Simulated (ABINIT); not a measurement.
Runs of ABINIT 10.8.3 (patched build) on ScAs. It takes space group Fm-3m (No. 225, cubic). The conventional cell has a = 5.464 Å, b = 5.464 Å, c = 5.464 Å, α = 90.00°, β = 90.00°, γ = 90.00°. As (site symmetry m-3m) is surrounded by 6 Sc at 2.73 Å. Sc (site symmetry m-3m) is surrounded by 6 As at 2.73 Å. 

| task | level | potentials or basis | spin | k mesh | cutoff (eV) | fine-grid cutoff | mesh quality | gap on the mesh (eV) | pressure (GPa) | V0 of scaled cells (Å³/atom) | B0 (GPa) |
| --- | --- | --- | --- | --- | --- | --- | --- | --- | --- | --- | --- |
| single point | LDA | JTH PAW LDA v2.0 | off | 10 × 10 × 10 | 408 | 816.342 eV | not flagged | none | -5.4 | - | - |
| single point | r2SCAN | JTH PAW PBE v2.0 | off | 5 × 5 × 5 | 490 | 979.61 eV | coarse | none | 0.7 | - | - |
| band structure | LDA | JTH PAW LDA v2.0 | SOC, no magnetisation | 8 × 8 × 8 | 408 | 816.342 eV | not flagged | none | (a) | - | - |
| equation of state | rPW86PBE | JTH PAW PBE v2.0 | off | 8 × 8 × 8 | 408 | 816.342 eV | not flagged | - | - | 21.48 | (c) |
| equation of state | HCTH407 | JTH PAW PBE v2.0 | off | 8 × 8 × 8 | 408 | 816.342 eV | not flagged | - | - | 21.00 | (b) |
| band structure | revPBE | JTH PAW PBE v2.0 | off | 8 × 8 × 8 | 408 | 816.342 eV | not flagged | none | 2.7 | - | - |

Alike in all rows: cell as given; smearing fermi-dirac 0.05 eV.

Task: Estimate the missing entries.

Result: (a) -5.3; (b) 76; (c) 79.

Caveats: some runs use coarse meshes; the PAW data sets were made with another functional, which shifts forces and pressure a little (some runs); pressures at fixed basis lie under the slope of the energies (some runs).

A k mesh can miss the band edges, and rows without SOC leave out spin-orbit coupling on As.

A gap of «none» marks a metal or a gap under the smearing width.

Runs at the PBE level aren't shown here.

Wall times with 2 atoms in the input: LDA single point, 26 s; r2SCAN single point, 36 s; revPBE band structure, 85 s; rPW86PBE equation of state, 1.9 min; HCTH407 equation of state, 2.9 min; LDA band structure with spin-orbit coupling, 6.7 min. They ran on one thread of Arm Neoverse V1. Launch command: `abinit run.abi > log 2>&1`. The times give a sense of scale, and aren't a controlled comparison. The hosts were shared with other jobs.
